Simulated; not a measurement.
LuF₃ (P-3m1) from a database structure, relaxed with r2SCAN. It is trigonal, P-3m1 (No. 164); conventional cell a = 3.866 Å, c = 4.268 Å, 13.81 Å³ an atom. Lu has 8 F at 2.13–2.28 Å; F has 3 Lu at 2.28 Å; F has 2 Lu at 2.13 Å.

```
CELL_PARAMETERS angstrom
3.86597 0.00000 0.00000
-1.93298 3.34803 0.00000
0.00000 0.00000 4.26754
ATOMIC_POSITIONS crystal
Lu 0.00000 0.00000 0.50000
F 0.33333 0.66667 0.60951
F 0.66667 0.33333 0.39049
F 0.00000 0.00000 0.00000
```

5 runs of a plane-wave code on this cell differ in the functional (and in the settings that go with it). Levels are in eV from each run's valence top; v1 is the last filled band, c1 the first empty one.

Run A, mean stress +1.8 GPa (compression positive):
```tsv
point	v2	v1	c1	c2
Γ	-0.21	-0.21	9.43	10.84
M	-0.45	0.00	10.35	10.92
K	-0.29	0.00	10.59	10.59
A	-0.54	-0.54	11.79	11.79
```

Run B, mean stress +1.7 GPa (compression positive):
```tsv
point	v2	v1	c1	c2
Γ	-0.21	-0.21	10.19	11.63
M	-0.45	-0.01	11.13	11.71
K	-0.30	0.00	11.37	11.37
A	-0.55	-0.55	12.59	12.59
```

Run C, mean stress -5.5 GPa (compression positive):
```tsv
point	v2	v1	c1	c2
Γ	-0.34	-0.19	6.43	7.75
M	-0.42	-0.10	7.32	7.82
K	-0.49	0.00	7.54	7.54
A	-0.60	-0.60	8.68	8.68
```

Run D, mean stress -0.4 GPa (compression positive):
```tsv
point	v2	v1	c1	c2
Γ	-0.34	-0.21	8.65	9.97
M	-0.43	-0.11	9.47	10.04
K	-0.50	0.00	9.71	9.71
A	-0.63	-0.63	10.89	10.89
```

Run E, mean stress 0.0 GPa (compression positive):
```tsv
point	v2	v1	c1	c2
Γ	-0.36	-0.17	7.26	8.46
M	-0.43	-0.10	8.00	8.53
K	-0.49	0.00	8.22	8.22
A	-0.56	-0.56	9.36	9.36
```

Task: Match the runs to LDA, r2SCAN, r2SCANh, HSE06, PBE0.

Result: A is HSE06, B is PBE0, C is LDA, D is r2SCANh, E is r2SCAN. In order of the gap: LDA 6.43, r2SCAN 7.26, r2SCANh 8.65, HSE06 9.43, PBE0 10.19 eV. The stress vanishes for r2SCAN, which relaxed the cell.

No spin polarisation and no zero-point or thermal motion.

Spin-orbit coupling is left out.

The program warns that its thresholds are loose for a hybrid's stress.

The meshes of the hybrids are coarse, so their gaps aren't converged to the digits shown.

Cost: 8 timed runs behind this (inputs of 4 atoms) needed 7 to 91 s of wall time each (median 40 s), on 2 threads of Arm Neoverse V2. Of these: PBE band structure, 7 s; LDA single point, 7.4 s; PBE relaxation, 37 s; r2SCAN relaxation, 42 s; HSE06 single point, 77 s; r2SCANh single point, 91 s. Launch command: `dft run input.yaml --threads 2 --pin off --max-ram 2211MiB --backend cpu --events-out ev --progress --plain --runs-dir out`. Each time covers all that its run computed. The hosts were shared, and the program was a development build.
